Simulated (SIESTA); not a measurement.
Runs of SIESTA 5.4.2 on CuO. The typed cell holds 6 atoms: a = 4.161 Å, b = 4.161 Å, c = 3.888 Å, α = 90.00°, β = 90.00°, γ = 90.00°. The cell comes from a database or a generator and needn't be the stable form of this composition.

```tsv
level	gap on the mesh (eV)	pressure (GPa)	largest force (eV/Å)
vdW-DF-C09	none	(c)	10.46
vdW-DF2	none	30.0	11.39
vdW-DF	none	(b)	(a)
vdW-DF-cx	none	13.7	10.50
VV10	none	21.0	11.07
optB88-vdW	none	18.0	10.75
```

Alike in all rows: task single point; potentials or basis PseudoDojo 0.4 standard (PBE files), DZP (energy shift 0.003 Ry; two zetas on semicore shells); no spin polarisation; cell as given; k mesh 7 × 7 × 7; smearing fermi-dirac 0.05 eV; grid cutoff 800 Ry; energy shift 0.003 Ry.

Task: Estimate the missing entries.

Result: (a) 11.12; (b) 25.9; (c) 12.5.

Caveats: short orbitals over semicore shells can move pressures by several GPa; the potentials were made for another functional, which shifts forces and pressure; the basis of atomic orbitals isn't converged, which shifts pressures, moduli and gaps; an odd number of electrons without spin polarisation forces a metal; a magnetic or distorted state may lie lower; the run has no spin polarisation; semilocal functionals often make such compounds metallic where correlation or magnetic order opens a gap, which also shifts bond lengths.

A gap of «none» marks a metal or a gap under the smearing width.

Runs at the PBE level aren't shown here.

Wall times with 6 atoms in the input: VV10 single point, 2.5 min; optB88-vdW single point, 2.6 min; vdW-DF2 single point, 2.6 min; vdW-DF-C09 single point, 2.8 min; vdW-DF single point, 2.8 min; vdW-DF-cx single point, 2.8 min. They ran on one thread of Arm Neoverse V1. The times give a sense of scale, and aren't a controlled comparison. The hosts were shared with other jobs, which can slow a run.
